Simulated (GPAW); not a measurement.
A run of GPAW 26.7.0 is set up as follows.

The input run.py:

```python
from ase import Atoms
from ase.dft.bandgap import bandgap
from ase.io import write
from ase.units import GPa
from gpaw import GPAW, PW

atoms = Atoms(['Sn', 'P'],
              cell=[[-1.9203422812, 1.9203422812, 3.0350411077],
                    [1.9203422812, -1.9203422812, 3.0350411077],
                    [1.9203422812, 1.9203422812, -3.0350411077]],
              scaled_positions=[[-0.011475, 0.012582, 0.001285],
                                [0.577524, 0.566863, -0.009886]],
              pbc=True)

calc = GPAW(mode=PW(600),
            xc='PBE',
            kpts={'size': (10, 10, 10), 'gamma': True},
            occupations={'name': 'fermi-dirac', 'width': 0.05},
            nbands=18,
            convergence={'density': 1e-05, 'energy': 1e-05},
            maxiter=150,
            txt='gpaw.txt')
atoms.calc = calc
energy = atoms.get_potential_energy()
forces = atoms.get_forces()
stress = atoms.get_stress()
calc.write('gs.gpw')
write('result.traj', atoms)
print(f'Energy: {energy:.6f} eV')
print('Forces (eV/A):')
print(forces.round(4))
print('Stress (GPa):', (stress / GPa).round(3))
print('Fermi level:', round(calc.get_fermi_level(), 4), 'eV')
print(f'Gap: {bandgap(calc)[0]:.4f} eV, direct: {bandgap(calc, direct=True)[0]:.4f} eV')
```

Potentials or basis: GPAW PAW data sets (gpaw-data 1.2.1), pw.

The run is started by

```sh
$ OMP_NUM_THREADS=1 python run.py
```

Task: Estimate the pressure.

Result: 1.9 GPa.

Task: Predict the largest force.

Result: 0.501 eV/Å.

Task: Predict the band gap on the k mesh.

Result: None (metal or under the smearing width).

Forces in eV/Å, atoms in the order of the input:
```
Sn  -0.310  0.166  0.356
P    0.310 -0.166 -0.356
```

Run time: the PBE single point behind this (2 atoms in its input) took 4.1 min of wall time on one thread of Arm Neoverse V1. The host was shared with other jobs, which can slow a run.
